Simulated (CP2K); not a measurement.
# NiO2 (P1) in CP2K: convergence with supercell

Aim: find how far supercell must go before the results for NiO2 settle, at LDA. This setting moves, with any that are tied to it; all else stays.

Everything below comes from runs of CP2K 2026.2. Logs are shortened: lines on timing, memory, paths and dates and some standing lists are left out, and cuts for length are marked.

**1. The cell of the first run**

The typed cell holds 3 atoms: a = 7.160 Å, b = 7.160 Å, c = 7.160 Å, α = 22.59°, β = 22.59°, γ = 22.59°.

The cell comes from a database or a generator and needn't be the stable form of this composition.

The cell isn't the ideal one: atoms moved at random, drawn with an rms of 0.1 Å.

**2. With supercell 1 × 1 × 1**

File nio2_converge.inp:

```
&GLOBAL
  PROJECT nio2_converge
  RUN_TYPE ENERGY_FORCE
  PRINT_LEVEL LOW
&END GLOBAL
&FORCE_EVAL
  METHOD QS
  STRESS_TENSOR ANALYTICAL
  &DFT
    BASIS_SET_FILE_NAME BASIS_MOLOPT_UZH
    POTENTIAL_FILE_NAME GTH_POTENTIALS
    UKS T
    MULTIPLICITY 9
    &MGRID
      CUTOFF 650
      REL_CUTOFF 60
      NGRIDS 5
    &END MGRID
    &QS
      METHOD GPW
      EPS_DEFAULT 1.0E-9
    &END QS
    &SCF
      SCF_GUESS ATOMIC
      EPS_SCF 1.0E-6
      MAX_SCF 150
      ADDED_MOS 9 10
      CHOLESKY RESTORE
      &DIAGONALIZATION ON
        ALGORITHM STANDARD
      &END DIAGONALIZATION
      &MIXING ON
        METHOD BROYDEN_MIXING
        ALPHA 0.2
        BETA 1.5
        NBUFFER 10
      &END MIXING
      &SMEAR ON
        METHOD FERMI_DIRAC
        ELECTRONIC_TEMPERATURE [K] 580.226
      &END SMEAR
    &END SCF
    &XC
      &XC_FUNCTIONAL
        &LDA_X
        &END LDA_X
        &LDA_C_PW
        &END LDA_C_PW
      &END XC_FUNCTIONAL
    &END XC
    &PRINT
      &MULLIKEN ON
      &END MULLIKEN
      &MO ON
        ENERGIES T
        OCCUPATION_NUMBERS T
        &EACH
          QS_SCF 0
        &END EACH
        ADD_LAST NUMERIC
      &END MO
    &END PRINT
  &END DFT
  &SUBSYS
    &CELL
      A 7.1597538088 0.0000000000 0.0000000000
      B 6.6105825670 2.7499586775 0.0000000000
      C 6.6105825670 1.3201441415 2.4123623636
      PERIODIC XYZ
      MULTIPLE_UNIT_CELL 1 1 1
    &END CELL
    &COORD
      SCALED
      Ni  -0.0125370000 0.0160710000 -0.0108390000
      O   0.3770620000 0.3990110000 0.3694690000
      O   0.5891240000 0.6133300000 0.6648480000
    &END COORD
    &TOPOLOGY
      MULTIPLE_UNIT_CELL 1 1 1
    &END TOPOLOGY
    &KIND Ni
      BASIS_SET TZVP-MOLOPT-PBE-GTH-q18
      POTENTIAL GTH-PADE-q18
      MAGNETIZATION 1.0
    &END KIND
    &KIND O
      BASIS_SET TZVP-MOLOPT-PBE-GTH-q6
      POTENTIAL GTH-PADE-q6
    &END KIND
    &PRINT
      &ATOMIC_COORDINATES ON
      &END ATOMIC_COORDINATES
      &CELL ON
      &END CELL
    &END PRINT
  &END SUBSYS
  &PRINT
    &FORCES ON
    &END FORCES
    &STRESS_TENSOR ON
    &END STRESS_TENSOR
  &END PRINT
&END FORCE_EVAL
```

Potentials or basis: GTH_POTENTIALS Ni GTH-PADE-q18, O GTH-PADE-q6; TZVP-MOLOPT-PBE-GTH basis.

Launch:

```sh
$ OMP_NUM_THREADS=1 cp2k.psmp -i nio2_converge.inp -o nio2_converge.out
```

nio2_converge.out:

```text

 CP2K| version string:                                       CP2K version 2026.2
 CP2K| Input file name                                         nio2_converge.inp

 GLOBAL| Force Environment number                                              1
 GLOBAL| Basis set file name                                    BASIS_MOLOPT_UZH
 GLOBAL| Potential file name                                      GTH_POTENTIALS
 GLOBAL| MM Potential file name                                     MM_POTENTIAL
 GLOBAL| Coordinate file name                                      __STD_INPUT__
 GLOBAL| Method name                                                        CP2K
 GLOBAL| Project name                                              nio2_converge
 GLOBAL| Run type                                                   ENERGY_FORCE
 GLOBAL| FFT library                                                       FFTW3
 GLOBAL| Diagonalization library                                       ScaLAPACK
 GLOBAL| Cholesky decomposition library                                ScaLAPACK
 GLOBAL| DGEMM library                                                      BLAS
 GLOBAL| Direct generalized diagonalization requested                          F
 GLOBAL| Matrix multiplication library                                 ScaLAPACK
 GLOBAL| Global print level                                                  LOW
 GLOBAL| Total number of message passing processes                             1
 GLOBAL| Number of threads for this process                                    1
 GLOBAL| CPU model name                                                  UNKNOWN

 CELL| Volume [angstrom^3]:                                            47.497068
 CELL| Vector a [angstrom]:       7.160     0.000     0.000   |a| =     7.159754
 CELL| Vector b [angstrom]:       6.611     2.750     0.000   |b| =     7.159754
 CELL| Vector c [angstrom]:       6.611     1.320     2.412   |c| =     7.159754
 CELL| Angle (b,c), alpha [degree]:                                    22.586988
 CELL| Angle (a,c), beta  [degree]:                                    22.586988
 CELL| Angle (a,b), gamma [degree]:                                    22.586988
 CELL| Numerically orthorhombic:                                              NO
 CELL| Periodicity                                                           XYZ

 CELL_REF| Volume [angstrom^3]:                                        47.497068
 CELL_REF| Vector a [angstrom     7.160     0.000     0.000   |a| =     7.159754
 CELL_REF| Vector b [angstrom     6.611     2.750     0.000   |b| =     7.159754
 CELL_REF| Vector c [angstrom     6.611     1.320     2.412   |c| =     7.159754
 CELL_REF| Angle (b,c), alpha [degree]:                                22.586988
 CELL_REF| Angle (a,c), beta  [degree]:                                22.586988
 CELL_REF| Angle (a,b), gamma [degree]:                                22.586988
 CELL_REF| Numerically orthorhombic:                                          NO
 CELL_REF| Periodicity                                                       XYZ

 GENERATE|  Preliminary Number of Bonds generated:                             0
 GENERATE|  Achieved consistency in connectivity generation.

 *******************************************************************************
 *******************************************************************************
[... 178 lines left out ...]
  Core density on regular grids:               29.9999999938       -0.0000000062
  Total charge density on r-space grids:        0.0000003009
  Total charge density g-space grids:           0.0000003009

  Overlap energy of the core charge distribution:               0.00000000000020
  Self energy of the core charge distribution:               -343.16306392702791
  Core Hamiltonian energy:                                     96.72677873884217
  Hartree energy:                                              68.79117074487999
  Exchange-correlation energy:                                -23.42750703220591
  Electronic entropic energy:                                  -0.00000000094213
  Fermi energy:                                                 0.03389843502946

  Total energy:                                              -201.07262147645355
  Total energy (extrapolated to T->0):                       -201.07262147598249

 MO| ALPHA EIGENVALUES AND OCCUPATION NUMBERS
 MO|
 MO|  Index      Eigenvalue [a.u.]        Eigenvalue [eV]             Occupation
 MO|      1              -3.751467            -102.082603               1.000000
 MO|      2              -2.332910             -63.481699               1.000000
 MO|      3              -2.325165             -63.270956               1.000000
 MO|      4              -2.271005             -61.797188               1.000000
 MO|      5              -0.702621             -19.119295               1.000000
 MO|      6              -0.610775             -16.620046               1.000000
[... 20 lines left out ...]
 MO|     27               1.020576              27.771282               0.000000
 MO|     28               1.063310              28.934133               0.000000
 MO| Sum:                                                              15.000000
 MO| E(Fermi):            0.033898 a.u.          0.922423 eV

 MO| BETA EIGENVALUES AND OCCUPATION NUMBERS
 MO|
 MO|  Index      Eigenvalue [a.u.]        Eigenvalue [eV]             Occupation
 MO|      1              -3.750708            -102.061947               1.000000
 MO|      2              -2.331928             -63.454997               1.000000
 MO|      3              -2.324425             -63.250820               1.000000
 MO|      4              -2.270570             -61.785365               1.000000
 MO|      5              -0.701348             -19.084662               1.000000
 MO|      6              -0.612835             -16.676079               1.000000
[... 13 lines left out ...]
 MO|     20               0.442909              12.052162               0.000000
 MO|     21               0.530992              14.449022               0.000000
 MO| Sum:                                                              15.000000
 MO| E(Fermi):            0.033898 a.u.          0.922423 eV

  Integrated spin density:                                          0.0000000020
  Integrated absolute spin density:                                 0.1649366869

 !-----------------------------------------------------------------------------!
                     Mulliken Population Analysis

 #  Atom  Element  Kind  Atomic population (alpha,beta) Net charge  Spin moment
       1     Ni       1         8.630376     8.617157     0.752467     0.013219
       2     O        2         3.157754     3.235702    -0.393456    -0.077948
       3     O        2         3.211871     3.147141    -0.359012     0.064730
 # Total charge and spin       15.000000    15.000000     0.000000     0.000000

 !-----------------------------------------------------------------------------!

 ENERGY| Total FORCE_EVAL ( QS ) energy [hartree]           -201.072556452547957

 FORCES| Atomic forces [hartree/bohr]
 FORCES|   Atom     x               y               z               |f|
 FORCES|      1  4.99557165E-02  2.72566066E-03  5.54116533E-02   7.46555702E-02
 FORCES|      2 -5.66241307E-02 -8.22830740E-03 -2.30052459E-02   6.16704026E-02
 FORCES|      3  6.58155452E-03  5.48559704E-03 -3.24153977E-02   3.35285944E-02
 FORCES| Sum    -8.68596771E-05 -1.70497033E-05 -8.99026998E-06
 FORCES| Total atomic force                                       8.89725848E-05

 STRESS| Analytical stress tensor [bar]
 STRESS|                        x                   y                   z
 STRESS|      x       -1.13380918756E+05  -1.31163167673E+04   1.12982684843E+04
 STRESS|      y       -1.31163167673E+04  -5.27223102602E+04   5.99291451532E+02
 STRESS|      z        1.12982684843E+04   5.99291451532E+02  -3.65064278217E+04
 STRESS| 1/3 Trace                                            -6.75365522792E+04
 STRESS| Determinant                                          -2.05350984881E+14

 STRESS| Eigenvectors and eigenvalues of the analytical stress tensor [bar]
 STRESS|                        1                   2                   3
 STRESS| Eigenvalues  -1.17638459322E+05  -5.01937200303E+04  -3.47774774851E+04
 STRESS|      x           0.970752826961     -0.183390341226      0.154941704175
 STRESS|      y           0.197402199188      0.977022781357     -0.080367011052
 STRESS|      z          -0.136643041181      0.108602336323      0.984649283675
```

Run time: 21 min. Hardware: 1 thread of Arm Neoverse V1, shared host; peak memory 1.9 GiB.

Results:

```yaml
Free_energy: -5471.4625 eV
Pressure: -6.8 GPa
Largest_force: 3.839 eV/Å
Net_moment: 0.00 μB per cell
Absolute_moment: 0.16 μB per cell
Site_moments: Ni +0.01; O -0.08, +0.06 μB
Mulliken_charges: Ni +0.75; O -0.39, -0.36 e
```

**3. With supercell 2 × 1 × 1**

nio2_converge.inp: that of step 2 with these lines changed.

```diff
@@ -26,3 +26,3 @@
       MAX_SCF 150
-      ADDED_MOS 9 10
+      ADDED_MOS 19 21
       CHOLESKY RESTORE
@@ -69,3 +69,3 @@
       PERIODIC XYZ
-      MULTIPLE_UNIT_CELL 1 1 1
+      MULTIPLE_UNIT_CELL 2 1 1
     &END CELL
@@ -78,3 +78,3 @@
     &TOPOLOGY
-      MULTIPLE_UNIT_CELL 1 1 1
+      MULTIPLE_UNIT_CELL 2 1 1
     &END TOPOLOGY
```

Potentials or basis: GTH_POTENTIALS Ni GTH-PADE-q18, O GTH-PADE-q6; TZVP-MOLOPT-PBE-GTH basis.

Launch:

```sh
$ OMP_NUM_THREADS=1 cp2k.psmp -i nio2_converge.inp -o nio2_converge.out
```

Wall time 24 min (1 thread of Arm Neoverse V1, shared host); peak memory 3.5 GiB.

Results:

```
Free energy      : -10949.0310 eV
Pressure         : -10.6 GPa
Largest force    : 4.020 eV/Å
Net moment       : 0.00 μB per cell
Absolute moment  : 0.00 μB per cell
Mulliken charges : Ni +0.60; O -0.31, -0.30 e
```

**4. With supercell 2 × 2 × 1**

nio2_converge.inp: that of step 3 with these lines changed.

```diff
@@ -26,3 +26,3 @@
       MAX_SCF 150
-      ADDED_MOS 19 21
+      ADDED_MOS 39 43
       CHOLESKY RESTORE
@@ -69,3 +69,3 @@
       PERIODIC XYZ
-      MULTIPLE_UNIT_CELL 2 1 1
+      MULTIPLE_UNIT_CELL 2 2 1
     &END CELL
@@ -78,3 +78,3 @@
     &TOPOLOGY
-      MULTIPLE_UNIT_CELL 2 1 1
+      MULTIPLE_UNIT_CELL 2 2 1
     &END TOPOLOGY
```

Launch:

```sh
$ OMP_NUM_THREADS=1 cp2k.psmp -i nio2_converge.inp -o nio2_converge.out
```

Wall time 19 min (1 thread of Arm Neoverse V1, shared host); peak memory 6.3 GiB.

Results:

| Quantity | Value |
| --- | --- |
| Free energy | -21903.9705 eV |
| Pressure | -12.2 GPa |
| Largest force | 4.105 eV/Å |
| Net moment | 0.00 μB per cell |
| Absolute moment | 0.00 μB per cell |
| Mulliken charges | Ni +0.52; O -0.26 e |

**5. With supercell 2 × 2 × 2**

nio2_converge.inp: that of step 4 with these lines changed.

```diff
@@ -26,3 +26,3 @@
       MAX_SCF 150
-      ADDED_MOS 39 43
+      ADDED_MOS 79 87
       CHOLESKY RESTORE
@@ -69,3 +69,3 @@
       PERIODIC XYZ
-      MULTIPLE_UNIT_CELL 2 2 1
+      MULTIPLE_UNIT_CELL 2 2 2
     &END CELL
@@ -78,3 +78,3 @@
     &TOPOLOGY
-      MULTIPLE_UNIT_CELL 2 2 1
+      MULTIPLE_UNIT_CELL 2 2 2
     &END TOPOLOGY
```

Launch:

```sh
$ OMP_NUM_THREADS=1 cp2k.psmp -i nio2_converge.inp -o nio2_converge.out
```

Run time: 7.2 min. Hardware: 1 thread of Arm Neoverse V1, shared host.

The run was cut off at its time limit.

**6. Summary**

```tsv
supercell	energy less the tightest run, at zero smearing (meV/atom)	pressure (GPa)	largest force (eV/Å)	absolute moment (μB)	SCF cycles	CPU time (s)	peak memory (GiB)
1 × 1 × 1	1510.04	-6.75	3.839	0.16	105	1300	1.9
2 × 1 × 1	492.37	-10.57	4.020	0.00	70	1500	3.5
2 × 2 × 1	0.00	-12.22	4.105	0.00	30	1200	6.3
2 × 2 × 2	timed out after 430 s	-	-	-	-	-	-
```

Against the tightest run, the absolute moment stays within 0.02 μB from 2 × 1 × 1 on. Not settled before the last step: the energy (to 1 meV/atom), the pressure (to 0.1 GPa), the largest force (to 0.005 eV/Å). The tightest run that finished is the yardstick and may itself not be fully converged.

Caveats: a small supercell at the Gamma point samples the zone coarsely, so gaps, energies and pressures aren't converged; the basis of atomic orbitals isn't converged, which shifts pressures, moduli and gaps.
